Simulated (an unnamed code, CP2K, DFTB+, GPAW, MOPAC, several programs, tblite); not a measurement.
# Many methods on one cell: CdGa2Te4 (I-4)

CdGa2Te4 (started from an entry of an open crystallographic database), relaxed with r2SCAN in the unnamed code, was computed with several methods. The symmetry is I-4 (No. 82, tetragonal); conventional cell a = 6.220 Å, c = 11.877 Å, 32.82 Å³ an atom. Cd is surrounded by 4 Te at 2.84 Å; Ga is surrounded by 4 Te at 2.65 Å; Ga is surrounded by 4 Te at 2.64 Å; Te is surrounded by 2 Ga at 2.64–2.65 Å and 1 Cd at 2.84 Å. The values are computed, spin-unpolarised, and not measurements.

```cif
data_structure
_symmetry_space_group_name_H-M 'I-4'
_symmetry_Int_Tables_number 82
_cell_length_a 6.2202
_cell_length_b 6.2202
_cell_length_c 11.8767
_cell_angle_alpha 90.000
_cell_angle_beta 90.000
_cell_angle_gamma 90.000
_cell_volume 459.52
loop_
_atom_site_label
_atom_site_type_symbol
_atom_site_symmetry_multiplicity
_atom_site_Wyckoff_symbol
_atom_site_fract_x
_atom_site_fract_y
_atom_site_fract_z
_atom_site_occupancy
Cd1 Cd 2 a 0.00000 0.00000 0.00000 1
Ga1 Ga 2 c 0.00000 0.50000 0.25000 1
Ga2 Ga 2 b 0.50000 0.50000 0.00000 1
Te1 Te 8 g 0.27335 0.25530 0.13729 1
```

Gaps and times are for a single point on this cell; volume and bulk modulus come from each method's own relaxation or energy curve at fixed shape, which is too stiff where a cell has free coordinates or axes. Times are rough, from shared hosts (Intel Xeon Platinum 8259CL CPU @ 2.50GHz), and each method has its own mesh and cell size. A double dagger marks a value from a curve with shape and coordinates held. PM7 (MOPAC) and PM6 (MOPAC): levels, charges or heat of formation failed a check of plausibility, so no values are given. PM6 (MOPAC), PM7 (MOPAC), GFN1-xTB (tblite), GFN2-xTB (tblite) treat a cluster of cells at its zone centre, which samples few k points: where these miss a band edge, the gap comes out too large for that reason alone. Gaps from k meshes are read at a limited set of points (mesh, symmetry points, PBE's band edges), so each method's own least gap may be somewhat smaller. xTB and the PM methods were fitted mostly to molecules, and can miss a solid's gap by electronvolts. Minimal bases can be far off for gaps. GLLB-SC's gap includes the derivative discontinuity. d marks a direct gap, i an indirect one (no mark: not told apart), a dash a value that wasn't computed or didn't pass its checks.

```
                          method              kind  gap (eV)  own volume (Å³/atom)  bulk modulus (GPa)  atoms computed  processor time
                     PM7 (MOPAC)    semi-empirical         –                     –                   –              56               –
                     PM6 (MOPAC)    semi-empirical         –                     –                   –              56               –
light PBE (260 eV, its own mesh)  light plane-wave    1.13 d                     –                   –               7           5.7 s
               GFN1-xTB (tblite)     tight binding      1.91                32.84‡                 54‡              56               –
                GFN1-xTB (DFTB+)     tight binding    1.98 d                     –                   –               7               –
               GFN2-xTB (tblite)     tight binding      2.87                33.31‡                 46‡              56               –
                             PBE         semilocal    1.16 d                 33.69                 38‡               7            53 s
                  PBE/SZV (CP2K)       small basis    1.34 d                     –                   –               7               –
                          r2SCAN         semilocal    1.60 d                 32.82                 44‡               7           110 s
                  GLLB-SC (GPAW)   model potential      1.91                     –                   –               7               –
                 PBE/DZVP (CP2K)       small basis    1.18 d                     –                   –               7               –
```

Against r2SCAN (1.60 eV) the nearest gap at the points sampled is that of PBE/SZV (CP2K) (-0.26 eV) and the farthest that of GFN2-xTB (tblite) (+1.27 eV). r2SCAN is only a yardstick of convenience: semilocal gaps usually lie below measured ones, which GLLB-SC and hybrids aim to mend.

Volumes against r2SCAN's: PBE +2.7 %.

Spin-orbit coupling is left out, which matters wherever the heavy atoms make up the band edges.
